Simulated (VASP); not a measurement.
A run of VASP 6.6.1 is set up as follows.

INCAR

```
PREC = Accurate ; ENCUT = 520
EDIFF = 1E-6 ; ISMEAR = 1
SIGMA = 0.1 ; LREAL = F
LASPH = T ; NELM = 80
ALGO = Normal ; ISIF = 2
LWAVE = F ; LCHARG = F
GGA = PE ; ICORELEVEL = 1
```

KPOINTS

```
regular mesh
0
Gamma
  16 16 27
```

POSCAR

```
Cr
1.0
    2.4648693800      0.0000000000      0.0000000000
   -0.8216231300      2.3239011400      0.0000000000
    0.8216231300      1.1619505700      2.0125574200
Cr
1
Direct
    0.0000000000      0.0000000000      0.0000000000
```

Potentials or basis: VASP PAW PBE potentials, release 64 (Cr_pv).

Command:

```bash
$ cat potpaw_PBE.64/Cr_pv/POTCAR > POTCAR
$ mpirun -np 1 vasp_std > vasp.out
```

(1) Estimate the pressure.

(2) What does it give for the band gap on the k mesh?

Results:

(1) 0.0 GPa.

(2) none (metal or under the smearing width).

Caveat: the run has no spin polarisation.

The PBE single point behind this took 86 s (wall time) on one MPI rank of Intel Xeon Platinum 8488C (Sapphire Rapids). The host was shared with other jobs, which can slow a run.
